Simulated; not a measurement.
CuO:

```
CELL_PARAMETERS angstrom
2.34465 -1.71340 0.00000
2.34465 1.71340 0.00000
-0.86055 0.00000 5.05944
ATOMIC_POSITIONS crystal
Cu 0.00320 0.49680 0.00000
Cu 0.49680 0.00320 0.50000
O 0.57140 0.40560 0.25370
O 0.40560 0.57140 0.75370
```

```yaml
Program: an electronic-structure code
Task: single point
Functional: PBE
Potentials_or_basis: all-electron LAPW, scalar-relativistic
Cutoff: 461 eV (chosen from the basis error)
Basis_error_allowed: 0.001 eV/atom
k_mesh: 10 × 10 × 5
Occupations: fermi-dirac, width 0.05 eV
Spin: no spin polarisation
```

On this cell: pressure 5.7 GPa; largest force 0.760 eV/Å; band gap on the k mesh none (metal or under the smearing width).

The same run follows on a disturbed copy (atoms moved at random, drawn with an rms of 0.05 Å):

```xyz
4
Lattice="2.3446 -1.7134 0.0000 2.3446 1.7134 0.0000 -0.8605 0.0000 5.0594" Properties=species:S:1:pos:R:3 pbc="T T T"
Cu    1.1664    0.8079   -0.0241
Cu    0.7738   -0.8528    2.5159
O     2.0676   -0.2642    1.3205
O     1.6698    0.2901    3.8358
```

**Question.** What does the disturbed cell give?

**Answer.** The energy (extrapolated to zero smearing) moves by +16.1 meV/atom; pressure 6.7 GPa; largest force 1.284 eV/Å; band gap on the k mesh none (metal or under the smearing width).

Forces in eV/Å, atoms in the order of the input:
```
Cu  -0.696  0.482  0.684
Cu  -0.890 -0.293  0.802
O    0.904  0.253 -0.876
O    0.682 -0.442 -0.611
```

Stress tensor (GPa, compression positive):
```
 7.05  0.30 -2.83
 0.30  6.97 -0.58
-2.83 -0.58  6.16
```

Caveats: the run has no spin polarisation; semilocal functionals often make such compounds metallic where correlation or magnetic order opens a gap, which also shifts bond lengths.

Timing: of two timed runs behind this (PBE single point; inputs of 4 atoms), the shorter took 1.7 min of wall time and the longer 3.5 min, on 2 threads of AMD EPYC 7R43 (Zen 3). Launch command: `dft run input.yaml --threads 2 --pin off --max-ram 6144MiB --backend cpu --events-out ev --progress --plain --runs-dir out`. The hosts were shared, and the program was a development build.
